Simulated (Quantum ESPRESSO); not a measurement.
# HgS (F-43m) in Quantum ESPRESSO: further runs

Aim: see how the results for HgS move with the level of theory and the settings. Levels: LDA, WC. Tasks: phonons.

Program: Quantum ESPRESSO 7.5. These are calculated values, not measurements. Logs are shortened: lines on timing, memory, paths and dates and some standing lists are left out, and cuts for length are marked.

### Step 1. The structure

It takes space group F-43m (No. 216, cubic). Conventional cell: a = 5.852 Å, b = 5.852 Å, c = 5.852 Å, α = 90.00°, β = 90.00°, γ = 90.00°. Hg (site symmetry -43m) has 4 S at 2.53 Å as nearest neighbours. S (site symmetry -43m) has 4 Hg at 2.53 Å as nearest neighbours.

Measurements of this composition are mostly on another form, of space group No. 152.

### Step 2. Phonons, LDA

File pw.in:

```
&CONTROL
  calculation = 'scf'
  prefix = 'pwscf'
  outdir = './tmp'
  pseudo_dir = './pseudo'
  tprnfor = .true.
  tstress = .true.
  disk_io = 'low'
/
&SYSTEM
  ibrav = 0
  nat = 2
  ntyp = 2
  ecutwfc = 60
  nbnd = 20
  occupations = 'smearing'
  smearing = 'mp'
  degauss = 0.01469973
/
&ELECTRONS
  conv_thr = 4d-10
  electron_maxstep = 120
  mixing_beta = 0.5
/
ATOMIC_SPECIES
Hg   200.5920 Hg.upf
S     32.0600 S.upf
CELL_PARAMETERS angstrom
   0.0000000000    2.9258500000    2.9258500000
   2.9258500000    0.0000000000    2.9258500000
   2.9258500000    2.9258500000    0.0000000000
ATOMIC_POSITIONS crystal
Hg     0.0000000000    0.0000000000    0.0000000000
S      0.7500000000    0.7500000000    0.7500000000
K_POINTS automatic
8 8 8 0 0 0
```

File relax.in:

```
&CONTROL
  calculation = 'vc-relax'
  prefix = 'pwscf'
  outdir = './tmp'
  pseudo_dir = './pseudo'
  tprnfor = .true.
  tstress = .true.
  disk_io = 'low'
  nstep = 40
  forc_conv_thr = 0.0001
  etot_conv_thr = 1d-06
/
&SYSTEM
  ibrav = 0
  nat = 2
  ntyp = 2
  ecutwfc = 60
  nbnd = 20
  occupations = 'smearing'
  smearing = 'mp'
  degauss = 0.01469973
/
&ELECTRONS
  conv_thr = 4d-10
  electron_maxstep = 120
  mixing_beta = 0.5
/
&IONS
  ion_dynamics = 'bfgs'
/
&CELL
  cell_dynamics = 'bfgs'
  press = 0
  press_conv_thr = 0.2
/
ATOMIC_SPECIES
Hg   200.5920 Hg.upf
S     32.0600 S.upf
CELL_PARAMETERS angstrom
   0.0000000000    2.9258500000    2.9258500000
   2.9258500000    0.0000000000    2.9258500000
   2.9258500000    2.9258500000    0.0000000000
ATOMIC_POSITIONS crystal
Hg     0.0000000000    0.0000000000    0.0000000000
S      0.7500000000    0.7500000000    0.7500000000
K_POINTS automatic
8 8 8 0 0 0
```

File scf2.in:

```
&CONTROL
  calculation = 'scf'
  prefix = 'pwscf'
  outdir = './tmp'
  pseudo_dir = './pseudo'
  tprnfor = .true.
  tstress = .true.
  disk_io = 'low'
/
&SYSTEM
  ibrav = 0
  nat = 2
  ntyp = 2
  ecutwfc = 60
  nbnd = 20
  occupations = 'smearing'
  smearing = 'mp'
  degauss = 0.01469973
/
&ELECTRONS
  conv_thr = 1d-13
  electron_maxstep = 120
  mixing_beta = 0.5
  startingpot = 'file'
  startingwfc = 'file'
/
ATOMIC_SPECIES
Hg   200.5920 Hg.upf
S     32.0600 S.upf
CELL_PARAMETERS angstrom
   0.0000000000    2.9032984018    2.9032984018
   2.9032984018    0.0000000000    2.9032984018
   2.9032984018    2.9032984018    0.0000000000
ATOMIC_POSITIONS crystal
Hg     0.0000000000    0.0000000000    0.0000000000
S      0.7500000000    0.7500000000    0.7500000000
K_POINTS automatic
8 8 8 0 0 0
```

File ph.in:

```
phonons of HgS
&INPUTPH
  prefix = 'pwscf'
  outdir = './tmp'
  tr2_ph = 1d-16
  fildyn = 'dyn'
  niter_ph = 60
  alpha_mix(1) = 0.4
/
0.0000000000 0.0000000000 0.0000000000
```

File dynmat.in:

```
&INPUT
  fildyn = 'dyn'
  asr = 'crystal'
  filout = 'dynmat.disp'
  fileig = 'dynmat.eig'
/
```

Potentials or basis: PseudoDojo 0.4.1 SR LDA standard.

Run with:

```sh
> OMP_NUM_THREADS=1 pw.x -in pw.in > pw.out
> OMP_NUM_THREADS=1 pw.x -in relax.in > relax.out
> OMP_NUM_THREADS=1 pw.x -in scf2.in > scf2.out
> OMP_NUM_THREADS=1 ph.x -in ph.in > ph.out
> OMP_NUM_THREADS=1 dynmat.x -in dynmat.in > dynmat.out
```

pw.out:

```text
This program is part of the open-source Quantum ESPRESSO suite
     for quantum simulation of materials; please cite
[... 9 lines left out ...]
     --------------------
     sticks:   dense  smooth     PW     G-vecs:    dense   smooth      PW
     Sum        1015    1015    301                21187    21187    3479

     Using Slab Decomposition

     bravais-lattice index     =            0
     lattice parameter (alat)  =       7.8193  a.u.
     unit-cell volume          =     338.0514 (a.u.)^3
     number of atoms/cell      =            2
     number of atomic types    =            2
     number of electrons       =        26.00
     number of Kohn-Sham states=           20
     kinetic-energy cutoff     =      60.0000  Ry
     charge density cutoff     =     240.0000  Ry
     scf convergence threshold =      4.0E-10
     mixing beta               =       0.5000
     number of iterations used =            8  plain     mixing
     Exchange-correlation= SLA  PW   NOGX NOGC
                           (   1   4   0   0   0   0   0)

     celldm(1)=   7.819265  celldm(2)=   0.000000  celldm(3)=   0.000000
     celldm(4)=   0.000000  celldm(5)=   0.000000  celldm(6)=   0.000000

     crystal axes: (cart. coord. in units of alat)
               a(1) = (   0.000000   0.707107   0.707107 )
               a(2) = (   0.707107   0.000000   0.707107 )
               a(3) = (   0.707107   0.707107   0.000000 )

     reciprocal axes: (cart. coord. in units 2 pi/alat)
               b(1) = ( -0.707107  0.707107  0.707107 )
               b(2) = (  0.707107 -0.707107  0.707107 )
               b(3) = (  0.707107  0.707107 -0.707107 )

     PseudoPot. # 1 for Hg read from file:
     Hg.upf
     Pseudo is Norm-conserving + core correction, Zval = 20.0
     Generated using ONCVPSP code by D. R. Hamann
     Using radial grid of 1232 points,  7 beta functions with:
                l(1) =   0
                l(2) =   0
                l(3) =   1
                l(4) =   1
                l(5) =   2
                l(6) =   2
                l(7) =   3

     PseudoPot. # 2 for S  read from file:
     S.upf
     Pseudo is Norm-conserving + core correction, Zval =  6.0
     Generated using ONCVPSP code by D. R. Hamann
     Using radial grid of 1132 points,  6 beta functions with:
                l(1) =   0
                l(2) =   0
                l(3) =   1
                l(4) =   1
                l(5) =   2
                l(6) =   2

     atomic species   valence    mass     pseudopotential
     Hg               20.00   200.59200     Hg( 1.00)
     S                 6.00    32.06000     S ( 1.00)

     24 Sym. Ops. (no inversion) found

   Cartesian axes

     site n.     atom                  positions (alat units)
         1        Hg     tau(   1) = (   0.0000000   0.0000000   0.0000000  )
         2        S      tau(   2) = (   1.0606602   1.0606602   1.0606602  )

     number of k points=    29  Methfessel-Paxton smearing, width (Ry)=  0.0147
                       cart. coord. in units 2pi/alat
        k(    1) = (   0.0000000   0.0000000   0.0000000), wk =   0.0039062
        k(    2) = (   0.0883883   0.0883883  -0.0883883), wk =   0.0312500
        k(    3) = (   0.1767767   0.1767767  -0.1767767), wk =   0.0312500
        k(    4) = (   0.2651650   0.2651650  -0.2651650), wk =   0.0312500
        k(    5) = (  -0.3535534  -0.3535534   0.3535534), wk =   0.0156250
        k(    6) = (   0.1767767   0.0000000   0.0000000), wk =   0.0234375
[... 21 lines left out ...]
        k(   28) = (  -0.7071068   0.1767767  -0.0000000), wk =   0.0468750
        k(   29) = (  -0.7071068   0.3535534   0.0000000), wk =   0.0234375

     Dense  grid:    21187 G-vectors     FFT dimensions: (  40,  40,  40)

     Initial potential from superposition of free atoms

     starting charge      25.9999, renormalised to      26.0000
     Starting wfcs are   14 randomized atomic wfcs +    6 random wfcs

     Self-consistent Calculation

     iteration #  1     ecut=    60.00 Ry     beta= 0.50
     Davidson diagonalization with overlap
     ethr =  1.00E-02,  avg # of iterations =  5.6

     Threshold (ethr) on eigenvalues was too large:
     Diagonalizing with lowered threshold

     Davidson diagonalization with overlap
     ethr =  3.63E-04,  avg # of iterations =  3.0

     total energy              =    -355.55137214 Ry
     estimated scf accuracy    <       0.09440080 Ry

     iteration #  2     ecut=    60.00 Ry     beta= 0.50
     Davidson diagonalization with overlap
     ethr =  3.63E-04,  avg # of iterations =  2.3
[... 43 lines left out ...]
     total energy              =    -355.58101522 Ry
     estimated scf accuracy    <          9.8E-10 Ry

     iteration #  9     ecut=    60.00 Ry     beta= 0.50
     Davidson diagonalization with overlap
     ethr =  3.76E-12,  avg # of iterations =  2.1

     End of self-consistent calculation

          k = 0.0000 0.0000 0.0000 (  2685 PWs)   bands (ev):

  -106.5741 -54.7789 -54.7789 -54.7789  -5.2332   0.9171   0.9171   0.9171
     1.8337   1.8337   7.3739   8.0478   8.0478   8.0478  13.8914  13.8914
    13.8914  17.6299  19.4514  19.4514

          k = 0.0884 0.0884-0.0884 (  2691 PWs)   bands (ev):

  -106.5741 -54.7790 -54.7789 -54.7789  -5.1542   0.9386   0.9544   0.9544
     1.8307   1.8307   6.4431   7.8931   7.8931   8.7194  13.4667  14.1000
    14.1000  18.5763  18.8037  18.8037
[... 13 lines left out ...]
          k =-0.3536-0.3536 0.3536 (  2638 PWs)   bands (ev):

  -106.5740 -54.7797 -54.7790 -54.7790  -4.6665   1.1228   1.1228   1.9044
     1.9044   2.2348   2.4214   7.0551   7.0551   9.4563  14.6427  14.6427
    14.7287  17.8667  19.8590  19.8590

          k = 0.1768 0.0000 0.0000 (  2689 PWs)   bands (ev):

  -106.5740 -54.7790 -54.7789 -54.7789  -5.1278   0.9018   0.9896   0.9896
     1.8001   1.8569   6.3996   7.6480   7.6480   9.1106  13.0149  14.3453
    14.3453  17.7632  19.1205  19.4228

          k = 0.2652 0.0884-0.0884 (  2652 PWs)   bands (ev):

  -106.5740 -54.7792 -54.7790 -54.7790  -4.9701   0.9462   1.0785   1.0915
     1.7850   1.8793   5.3970   7.2471   7.2785   9.7525  12.7325  14.5840
    14.8121  17.3151  19.1690  19.7919
[... 19 lines left out ...]
          k =-0.0884-0.2652 0.2652 (  2657 PWs)   bands (ev):

  -106.5740 -54.7794 -54.7791 -54.7790  -4.8353   1.0877   1.0903   1.2151
     1.8050   1.8999   4.4893   6.6002   7.4614   9.9502  13.5099  14.2865
    14.6567  17.9745  19.0833  19.5936

          k = 0.0000-0.1768 0.1768 (  2643 PWs)   bands (ev):

  -106.5740 -54.7791 -54.7790 -54.7789  -5.0357   0.9720   0.9984   1.0433
     1.8028   1.8593   5.7049   7.2082   7.8123   9.3836  13.1730  14.2930
    14.3885  18.0155  18.6915  19.6475

          k = 0.3536 0.0000 0.0000 (  2650 PWs)   bands (ev):

  -106.5740 -54.7793 -54.7790 -54.7790  -4.8652   0.9136   1.1876   1.1876
     1.7524   1.9136   5.1644   6.7897   6.7897  10.3603  11.9093  15.4809
    15.4809  16.2657  19.3530  21.5247

          k = 0.4419 0.0884-0.0884 (  2653 PWs)   bands (ev):

  -106.5740 -54.7795 -54.7791 -54.7791  -4.7011   1.0069   1.2921   1.3242
     1.8252   1.9402   4.2821   6.2631   6.4274  10.8046  11.9932  15.1631
    15.9580  17.1129  19.5043  21.5719
[... 7 lines left out ...]
          k =-0.0884-0.4419 0.4419 (  2654 PWs)   bands (ev):

  -106.5740 -54.7796 -54.7793 -54.7791  -4.5624   1.1650   1.2961   1.7487
     1.8647   2.1521   3.0254   5.3744   6.6171  10.9796  13.2551  15.0375
    15.5403  17.9652  19.0233  20.8776

          k = 0.0000-0.3536 0.3536 (  2650 PWs)   bands (ev):

  -106.5740 -54.7795 -54.7793 -54.7790  -4.6715   1.1557   1.1986   1.4849
     1.8068   1.9520   3.8324   5.6249   7.0718  10.7272  13.6716  14.0403
    15.1181  18.1252  19.6845  20.5655

          k = 0.5303-0.0000 0.0000 (  2658 PWs)   bands (ev):

  -106.5740 -54.7796 -54.7792 -54.7792  -4.5923   0.9901   1.4309   1.4309
     1.8930   1.9712   3.9076   6.0002   6.0002  11.0477  11.3517  15.9969
    16.9872  16.9872  19.2820  22.1919

          k =-0.0884-0.6187 0.6187 (  2658 PWs)   bands (ev):

  -106.5740 -54.7797 -54.7793 -54.7792  -4.5061   1.0693   1.4876   1.5125
     1.9685   2.1927   3.2619   5.5409   5.8760  11.1732  11.7090  15.9016
    17.1192  17.6566  19.7474  20.9363

          k = 0.0000-0.5303 0.5303 (  2624 PWs)   bands (ev):

  -106.5739 -54.7796 -54.7794 -54.7792  -4.4945   1.1539   1.4348   1.6242
     1.9120   2.4651   2.8543   5.1059   6.1304  11.2324  12.5712  15.8938
    16.4043  16.9882  19.5630  21.2745

          k =-0.7071 0.0000 0.0000 (  2650 PWs)   bands (ev):

  -106.5740 -54.7797 -54.7792 -54.7792  -4.4768   1.0231   1.5514   1.5514
     1.9953   2.2580   3.0972   5.6762   5.6762  11.1347  11.2470  16.2670
    18.0968  18.0968  19.2521  20.7348

          k = 0.3536 0.1768 0.0000 (  2653 PWs)   bands (ev):

  -106.5740 -54.7794 -54.7791 -54.7790  -4.8085   1.0209   1.1656   1.2316
     1.7892   1.9157   4.6551   6.3573   7.0961  10.4205  12.6439  14.4688
    15.3526  17.3126  19.4926  20.8865

          k =-0.2652-0.4419 0.6187 (  2658 PWs)   bands (ev):

  -106.5740 -54.7796 -54.7792 -54.7791  -4.6430   1.1472   1.2221   1.5064
     1.8757   1.9701   3.6113   5.8259   6.7311  10.8082  13.2632  14.1597
    15.7457  17.8871  20.0776  20.3651
[... 13 lines left out ...]
          k =-0.0884-0.4419 0.6187 (  2643 PWs)   bands (ev):

  -106.5740 -54.7796 -54.7794 -54.7792  -4.5065   1.1980   1.3717   1.6401
     1.8676   2.3761   2.9899   5.2416   6.0017  11.4504  12.8188  14.8319
    16.3253  17.6829  20.0000  20.6607

          k = 0.0000-0.3536 0.5303 (  2648 PWs)   bands (ev):

  -106.5740 -54.7795 -54.7794 -54.7791  -4.5349   1.2184   1.3041   1.7141
     1.8227   2.1959   3.1690   5.1780   6.2965  11.3803  13.3031  14.2272
    16.3566  17.5701  19.3629  21.2531

          k =-0.7071 0.1768-0.0000 (  2648 PWs)   bands (ev):

  -106.5740 -54.7797 -54.7793 -54.7792  -4.4777   1.1281   1.4678   1.5767
     1.9352   2.4409   2.9465   5.4165   5.6763  11.4330  11.9456  15.9676
    16.3166  18.2756  20.0856  20.6269

          k =-0.7071 0.3536 0.0000 (  2656 PWs)   bands (ev):

  -106.5740 -54.7795 -54.7794 -54.7792  -4.4785   1.2510   1.4052   1.6911
     1.7688   2.6182   2.7990   5.1591   5.6760  11.7617  13.1611  14.5923
    15.6526  18.4676  20.4538  20.5375

     the Fermi energy is     8.0551 ev

!    total energy              =    -355.58101523 Ry
     estimated scf accuracy    <          1.0E-10 Ry
     smearing contrib. (-TS)   =       0.00005391 Ry
     internal energy E=F+TS    =    -355.58106913 Ry

     The total energy is F=E-TS. E is the sum of the following terms:
     one-electron contribution =    -202.00474122 Ry
     hartree contribution      =     105.82663069 Ry
     xc contribution           =     -61.22583560 Ry
     ewald contribution        =    -198.17712300 Ry

     convergence has been achieved in   9 iterations

     Forces acting on atoms (cartesian axes, Ry/au):

     atom    1 type  1   force =     0.00000000   -0.00000000    0.00000000
     atom    2 type  2   force =    -0.00000000    0.00000000   -0.00000000

     Total force =     0.000000     Total SCF correction =     0.000000

     Computing stress (Cartesian axis) and pressure

          total   stress  (Ry/bohr**3)                   (kbar)     P=      -15.28
  -0.00010389   0.00000000  -0.00000000          -15.28        0.00       -0.00
   0.00000000  -0.00010389   0.00000000            0.00      -15.28        0.00
  -0.00000000   0.00000000  -0.00010389           -0.00        0.00      -15.28

=------------------------------------------------------------------------------=
   JOB DONE.
=------------------------------------------------------------------------------=
```

It took 9 min on 1 thread of Arm Neoverse V1, shared host; peak memory 0.08 GiB.

What came out:

- Free energy: -4837.9310 eV
- Relaxed volume: 24.47 Å³/atom
- Relaxed cell: a = 4.106 Å, b = 4.106 Å, c = 4.106 Å, α = 60.00°, β = 60.00°, γ = 60.00°
- Space group after relaxing (to 0.05 Å): F-43m (No. 216)
- Pressure after relaxing: 0.0 GPa
- Band gap on the k mesh: none (metal or under the smearing width)
- Highest phonon frequency at Γ: 182 cm⁻¹

Step by step:
```tsv
step	energy change (eV)	largest force (eV/Å)	pressure (GPa)	volume (Å³)
1	0.0000	0.0000	-1.53	50.09
2	-0.0031	0.0000	-1.03	49.70
3	-0.0055	0.0000	-0.25	49.12
4	-0.0056	0.0000	0.01	48.94
5	-0.0056	0.0000	0.00	48.94
```

Final structure:
```
Hg S
1.0
     0.00000    2.90330    2.90330
     2.90330    0.00000    2.90330
     2.90330    2.90330    0.00000
Hg S
1 1
Cartesian
  0.0000 0.0000 0.0000
  4.3549 4.3549 4.3549
```

Phonon frequencies in cm⁻¹ (negative: imaginary):
```tsv
q point	frequencies
(0.000, 0.000, 0.000)	4 4 4 182 182 182
```

Optical modes at Γ, degenerate ones joined:
```tsv
cm⁻¹	components	symmetry	active in
182	3	T2	IR and Raman
```

[end of part 1 of 4]
